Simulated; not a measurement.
**Ga: how the settings move a relaxation**

Aim: see which settings change the result for Ga, by how much, and at what cost.

Method: reference: DFT, PBEsol, all-electron LAPW, scalar-relativistic.

## Step 1: The structure to begin with

Symmetry: P2_1/m, No. 11, monoclinic system. Conventional cell: a = 2.900 Å, b = 3.170 Å, c = 4.316 Å, α = 90.00°, β = 109.63°, γ = 90.00°. Ga (site symmetry m) is surrounded by 8 Ga at 2.70 to 2.90 Å.

The space group P2_1/m holds at a tolerance of 0.01 Å; at 0.001 Å the coordinates give P-1. 

Structure file:

```xyz
2
Lattice="1.4500 -4.0650 0.0000 1.4500 4.0650 0.0000 0.0000 0.0000 3.1700" Properties=species:S:1:pos:R:3 pbc="T T T"
Ga    1.4863   -3.0553    0.7840
Ga    1.4170    2.8919    2.3723
```

## Step 2: The reference run

Contents of input.yaml:

```yaml
crystal:
  lattice:
    - [1.45, -4.065, 0.0]
    - [1.45, 4.065, 0.0]
    - [0.0, 0.0, 3.17]
  atoms:
    - { symbol: Ga, position: [0.88830816, 0.13669605, 0.2473129] }
    - { symbol: Ga, position: [0.13292319, 0.84434594, 0.74836617] }
kpoints:
  mp_grid: { grid: [8, 8, 7] }
scf:
  occupations: { method: fermi_dirac, width: 0.05 }
hamiltonian:
  xc: pbesol
  pseudopotentials: { kind: all_electron, lapw: { basis_error: 0.001 } }
output:
  forces: true
  stress: true
relax:
  f_tol: 0.01
  max_steps: 80
```

The run is started by

```sh
> dft run input.yaml --threads 1 --pin off --max-ram 2048MiB --backend cpu --events-out ev --progress --plain --runs-dir out
```

## Step 3: Changing settings: xc r2scan

input.yaml: that of step 2 with these lines changed.

```diff
@@ -13,3 +13,3 @@
 hamiltonian:
-  xc: pbesol
+  xc: r2scan
   pseudopotentials: { kind: all_electron, lapw: { basis_error: 0.001 } }
```

Q: Predict the outcome of this session. Wanted: for each run, ending; energy change; pressure; gap; force.

**Answer**, as computed:

| run | ending | energy change | pressure (GPa) | gap (eV) | force (eV/Å) | cycles | time |
| --- | --- | --- | --- | --- | --- | --- | --- |
| reference | converged | - | -1.9 | 0.00 | 0.00 | 22 | 1.8 min |
| 1: xc r2scan | converged | not comparable | -1.5 | 0.00 | 0.00 | 27 | 2.4 min |

What this shows: After a change of functional the difference of the totals has no physical meaning; the pressure goes from -1.9 to -1.5 GPa.

Of two timed runs behind this (inputs of 2 atoms), the shorter needed 1.8 min of wall time and the longer 2.4 min, on one thread (processor not recorded). The program was a development build.
